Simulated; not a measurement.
Density of states of TiTeAs (Immm, a = 3.536 Å, b = 5.228 Å, c = 12.681 Å, α = 90.00°, β = 90.00°, γ = 90.00°), in states per eV and primitive cell, averaged over bins of 0.5 eV. Theory: DFT PBEsol, scalar-relativistic, plane waves, PAW.

Settings: cutoff 420 eV, Γ-centred mesh 12×12×12 on the computed 6-atom cell, Gaussian smearing of 0.10 eV; no spin polarisation.

The cell is relaxed at this level. The states (both spins) are summed by tetrahedra on a 18×18×18 mesh at the self-consistent density. Energies are bin centres; the table starts no lower than −8 eV and ends at 6 eV, or lower where the solved bands end.

It is a metal at this level.

```
E − E_F (eV) total Ti 3d Te 5p As 4p Ti 4s
       -6.20   0.83   0.06   0.42   0.23   0.08
       -5.70   3.46   0.30   1.63   1.14   0.22
       -5.20   3.20   0.28   1.52   0.97   0.18
       -4.70   2.35   0.24   1.08   0.75   0.08
       -4.20   2.84   0.31   1.21   0.98   0.11
       -3.70   2.80   0.40   1.10   0.96   0.10
       -3.20   3.55   0.64   1.33   1.22   0.11
       -2.70   3.94   0.90   1.27   1.44   0.08
       -2.20   4.82   1.45   1.45   1.63   0.06
       -1.70   7.10   2.32   2.61   1.82   0.05
       -1.20   4.71   2.07   1.45   0.99   0.02
       -0.70   3.15   1.82   0.64   0.55   0.02
       -0.20   1.31   0.72   0.29   0.25   0.01
        0.30   1.61   0.74   0.34   0.35   0.01
        0.80   5.53   4.12   0.55   0.42   0.06
        1.30   6.23   4.83   0.40   0.42   0.04
        1.80   6.15   4.76   0.52   0.37   0.04
        2.30   5.14   3.35   0.73   0.64   0.05
        2.80   5.55   3.09   0.98   0.99   0.06
        3.30   4.89   2.50   1.03   0.98   0.06
        3.80   5.45   2.36   1.13   1.53   0.08
        4.30   1.88   0.51   0.12   0.69   0.23
        4.80   1.58   0.12   0.10   0.31   0.45
        5.30   2.66   0.15   0.19   0.34   0.82
```

The columns after the total are the main Löwdin projections on the occupied valence shells of the potentials; 4 others are left out. The rest of the total lies in those, in shells that are empty in the free atom, which aren't projected, and between the atoms.

Spin-orbit coupling is left out, which matters for the bands of heavy elements.

Cost: 1 run of about 8.3 core-minutes, on Arm Neoverse V1 (shared hosts).